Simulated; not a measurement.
## Pressure against volume: LaPd$_{3}$

Space group Pm-3m (No. 221). a = 4.228 Å, b = 4.228 Å, c = 4.228 Å, α = 90.00°, β = 90.00°, γ = 90.00°
| atom | site | symmetry | x | y | z |
| --- | --- | --- | --- | --- | --- |
| La | 1a | m-3m | 0.0000 | 0.0000 | 0.0000 |
| Pd | 3c | 4/mm.m | 0.0000 | 0.5000 | 0.5000 |

The runs use the primitive cell with vectors (4.228, 0.000, 0.000), (0.000, 4.228, 0.000), (0.000, 0.000, 4.228) Å, to which the k mesh refers.

The cell comes from COD entry 1523422, which wasn't checked; take it as a given geometry.

Spin polarisation is left out, and whether a magnetic state lies lower isn't shown here.

Spin–orbit coupling is left out, though it moves levels of the heavy atoms by tenths of an eV or more.

Levels of theory: DFT, PBEsol, all-electron LAPW, scalar-relativistic; DFT, PBEsol, PAW with the program's default frozen-core files, scalar-relativistic.

For LAPW: a Γ-centred 9×9×9 k mesh, Fermi–Dirac smearing of 0.03 eV, basis error target 1 meV/atom, no spin polarisation. PAW takes a cutoff of 420 eV at this cell (files made with PBE, cores remade for this functional). The runs share mesh, smearing and spin set-up. Plane-wave (PAW) pressures include the program's estimate of the Pulay term.

The cell above is scaled evenly, with fractional coordinates and shape held.

```json
{"V/V(cell)": "0.9400", "V (Å³/atom)": "17.761", "P, LAPW (GPa)": "0.84", "P, PAW (GPa)": "0.86", "free energy over the lowest listed, PAW (meV/atom)": "0.0"}
{"V/V(cell)": "0.9600", "V (Å³/atom)": "18.139", "P, LAPW (GPa)": "-1.84", "P, PAW (GPa)": "-1.82", "free energy over the lowest listed, PAW (meV/atom)": "1.2"}
{"V/V(cell)": "0.9800", "V (Å³/atom)": "18.517", "P, LAPW (GPa)": "-4.20", "P, PAW (GPa)": "-4.19", "free energy over the lowest listed, PAW (meV/atom)": "8.4"}
{"V/V(cell)": "0.9900", "V (Å³/atom)": "18.706", "P, LAPW (GPa)": "-5.27", "P, PAW (GPa)": "-5.26", "free energy over the lowest listed, PAW (meV/atom)": "13.9"}
{"V/V(cell)": "1.0000", "V (Å³/atom)": "18.895", "P, LAPW (GPa)": "-6.27", "P, PAW (GPa)": "-6.26", "free energy over the lowest listed, PAW (meV/atom)": "20.7"}
{"V/V(cell)": "1.0100", "V (Å³/atom)": "19.084", "P, LAPW (GPa)": "-7.21", "P, PAW (GPa)": "-7.20", "free energy over the lowest listed, PAW (meV/atom)": "28.7"}
{"V/V(cell)": "1.0200", "V (Å³/atom)": "19.273", "P, LAPW (GPa)": "-8.09", "P, PAW (GPa)": "-8.07", "free energy over the lowest listed, PAW (meV/atom)": "37.7"}
{"V/V(cell)": "1.0400", "V (Å³/atom)": "19.651", "P, LAPW (GPa)": "-9.69", "P, PAW (GPa)": "-9.67", "free energy over the lowest listed, PAW (meV/atom)": "58.6"}
{"V/V(cell)": "1.0600", "V (Å³/atom)": "20.029", "P, LAPW (GPa)": "-11.10", "P, PAW (GPa)": "-11.09", "free energy over the lowest listed, PAW (meV/atom)": "83.1"}
```

Task: What do Birch–Murnaghan fits to the pressures give?

Result: LAPW: V0 = 17.87 Å³/atom, B0 = 130 GPa, B0′ = 5.1; PAW: V0 = 17.88 Å³/atom, B0 = 130 GPa, B0′ = 5.1.

PAW's V0 lies 0.02 % from the all-electron value and its B0 0.0 %. Symmetry fixes shape and coordinates here, so this is the relaxed modulus.

Cost: 18 timed runs behind this (inputs of 4 atoms) needed 3.8 to 71 s of wall time each (median 21 s), on one thread of Arm Neoverse V1 or Intel Xeon 6975P-C (Granite Rapids). Launch command: `dft run input.yaml --threads 1 --pin off --max-ram 4096MiB --backend cpu --events-out ev --progress --plain --runs-dir out`. The hosts were shared, and the program was a development build.
